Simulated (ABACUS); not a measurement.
The system is FeHO2.

```
CELL_PARAMETERS angstrom
1.53000 -6.25500 0.00000
1.53000 6.25500 0.00000
0.00000 0.00000 3.87000
ATOMIC_POSITIONS crystal
Fe 0.32500 0.67500 0.75000
Fe 0.67500 0.32500 0.25000
O 0.92500 0.07500 0.75000
O 0.07500 0.92500 0.25000
O 0.70600 0.29400 0.75000
O 0.29400 0.70600 0.25000
H 0.00000 0.00000 0.50000
H 0.00000 0.00000 0.00000
```

Measurements of this composition are mostly on another form, of space group No. 62.

* Program: ABACUS 3.10.1
* Task: single point
* Functional: PBE
* Potentials or basis: PseudoDojo NC SR 0.4.1 PBE standard
* Cutoff: 1361 eV
* Density cutoff: 5442 eV
* Basis: DZP LCAO (the cutoffs set its grid)
* k mesh: 9 × 9 × 7
* Occupations: fermi-dirac, width 0.05 eV
* Spin: collinear spin, ferromagnetic start
* Starting moments: [3.0, 3.0, 0.0, 0.0, 0.0, 0.0, 0.0, 0.0] μB

On this cell: pressure -2.9 GPa; largest force 3.560 eV/Å; net moment 9.06 μB per cell; site moments Fe +4.03; O +0.20, +0.29; H +0.01 μB; band gap on the k mesh none (metal or under the smearing width).

The same run follows on a disturbed copy (atoms moved at random, drawn with an rms of 0.05 Å):

```
CELL_PARAMETERS angstrom
1.53000 -6.25500 0.00000
1.53000 6.25500 0.00000
0.00000 0.00000 3.87000
ATOMIC_POSITIONS crystal
Fe 0.32282 0.67666 0.74801
Fe 0.68010 0.32804 0.24755
O 0.92854 0.07662 0.74290
O 0.06896 0.91577 0.25182
O 0.71186 0.30014 0.74951
O 0.28107 0.68936 0.25016
H 0.99574 0.00210 0.50323
H 0.98352 0.98529 0.01325
```

Problem. What changes?

Solution. The energy (extrapolated to zero smearing) moves by +0.8 meV/atom; pressure -3.3 GPa; largest force 3.634 eV/Å; net moment 8.98 μB per cell; site moments Fe +3.97, +4.04; O +0.19, +0.21, +0.28, +0.27; H +0.01 μB; band gap on the k mesh none (metal or under the smearing width).

Forces in eV/Å, atoms in the order of the input:
```
Fe   0.082  0.639  0.039
Fe  -0.336 -0.674  0.050
O   -0.265 -3.232 -0.032
O    0.235  3.599 -0.446
O   -0.075  0.081 -0.041
O    0.134 -0.243 -0.124
H   -0.005  0.343  0.669
H    0.231 -0.513 -0.115
```

Stress tensor (GPa, compression positive):
```
 5.85  0.75  0.03
 0.75 -6.71  0.57
 0.03  0.57 -8.91
```

Caveats: the atomic orbitals were generated for these runs and aren't a published set; the basis of atomic orbitals isn't converged, which shifts pressures, moduli and gaps; semilocal functionals often make such compounds metallic where correlation or magnetic order opens a gap, which also shifts bond lengths; only a ferromagnetic start was run, and an antiferromagnetic order may lie lower in energy; forces of over 1 eV/Å show positions far from the minimum, so gaps and moduli don't describe the material at rest (some runs).

Time and hardware: of two timed runs behind this (PBE single point; inputs of 8 atoms), the shorter needed 78 s of wall time and the longer 2.4 min, on 4 MPI ranks of Intel Xeon Platinum 8488C (Sapphire Rapids). Launch command: `OMP_NUM_THREADS=1 mpirun -np 4 abacus > log`. The hosts were shared, so the times are rough.
